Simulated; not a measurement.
**Si: a vibration from a frozen displacement**

Level of theory: DFT r2SCAN, scalar-relativistic, plane waves, PAW. Cutoff 500 eV, Γ-centred 6×6×6 k-points, Gaussian smearing of 0.05 eV. No spin polarisation. Energies are free energies at this smearing, counted from the undisturbed cell; pressure is positive in compression.

The undisturbed cell (relaxed at this level):

```yaml
crystal:
  lattice:
    - [5.44421, 0.00000, 0.00000]
    - [0.00000, -5.44421, 0.00000]
    - [0.00000, 0.00000, -5.44421]
  atoms:
    - { symbol: Si, position: [0.50000, 0.00000, 0.00000] }
    - { symbol: Si, position: [0.00000, 0.50000, 0.00000] }
    - { symbol: Si, position: [0.00000, 0.00000, 0.50000] }
    - { symbol: Si, position: [0.50000, 0.50000, 0.50000] }
    - { symbol: Si, position: [0.75000, 0.75000, 0.75000] }
    - { symbol: Si, position: [0.25000, 0.25000, 0.75000] }
    - { symbol: Si, position: [0.25000, 0.75000, 0.25000] }
    - { symbol: Si, position: [0.75000, 0.25000, 0.25000] }
```

Atom 1 (Si) is moved by x along the Cartesian unit vector (0.000, 1.000, 0.000); the cell and all other atoms stay fixed. The cell's volume is 161.36 Å³; the moved atoms weigh 28.085 u together and the others 196.595 u. Some rows repeat others by symmetry and weren't run.

| x (Å) | ΔE (meV/cell) | total force on the moved atoms along the move (eV/Å) | pressure (GPa) |
| --- | --- | --- | --- |
| -0.4500 | 1331.43 | 5.5136 | 1.9194 |
| -0.3938 | 1036.00 | 4.9881 | 1.4972 |
| -0.3375 | 771.52 | 4.3975 | 1.1180 |
| -0.2813 | 542.22 | 3.7545 | 0.7895 |
| -0.2250 | 350.13 | 3.0618 | 0.5127 |
| -0.1688 | 198.45 | 2.3303 | 0.2921 |
| -0.1125 | 88.58 | 1.5687 | 0.1314 |
| -0.0563 | 22.25 | 0.7896 | 0.0341 |
| 0.0000 | 0.00 | 0.0000 | 0.0015 |
| 0.0563 | 22.25 | -0.7896 | 0.0341 |
| 0.1125 | 88.58 | -1.5687 | 0.1314 |
| 0.1688 | 198.45 | -2.3303 | 0.2921 |
| 0.2250 | 350.13 | -3.0618 | 0.5127 |
| 0.2813 | 542.22 | -3.7545 | 0.7895 |
| 0.3375 | 771.52 | -4.3975 | 1.1180 |
| 0.3938 | 1036.00 | -4.9881 | 1.4972 |
| 0.4500 | 1331.43 | -5.5136 | 1.9194 |

Task: What frequency belongs to this motion?

Result: The force constant is k = −dF/dx = 14.025 eV/Å², from the parabola through x = -0.0563, 0 and 0.0563. In every cell the moved atoms swing against the rest, so the mass is μ = m₁m₂/(m₁ + m₂) = 24.574 u, and ν̃ = 521.5 cm⁻¹ × √(|k|/μ) = 394 cm⁻¹. The pattern needn't be a normal mode: ν̃² is then a weighted mean of the squared nonzero frequencies at the zone centre of this cell, taken without macroscopic field, so it lies between the lowest and the highest of them.

Task: How far does the harmonic law reach?

Result: At x = -0.450 Å, kx²/2 = 1420.02 meV against the computed 1331.43 meV (-6.2 %): the well is still close to harmonic there.

Task: The pressure changes with x². What does that say about the frequency under compression?

Result: With E = k(V)x²/2, k ∝ V^(−2γ) and x scaling with the cell as V^(1/3), P − P0 = −∂E/∂V = (2γ − 2/3) ΔE/V. At x = 0.1125 Å, V(P − P0) = 161.36 × 0.12993 / 160.2 eV = 130.86 meV and ΔE = 88.58 meV, so γ = 1/3 + V(P − P0)/(2ΔE) = 1.07. This is the Grüneisen parameter of the motion under uniform scaling of the cell: shrinking the cell evenly by 1 % in volume raises the frequency by about 1.07 %.

Time and hardware: 9 of the runs behind this (r2SCAN single point; inputs of 8 atoms) took 11 to 39 s of wall time each (median 29 s), on one thread of Intel Xeon at 2.7 GHz. Launch command: `dft run input.yaml --threads 1 --pin off --max-ram 2560MiB --backend cpu --events-out ev --progress --plain --runs-dir out`. The hosts were shared with other jobs. The program was a development build.
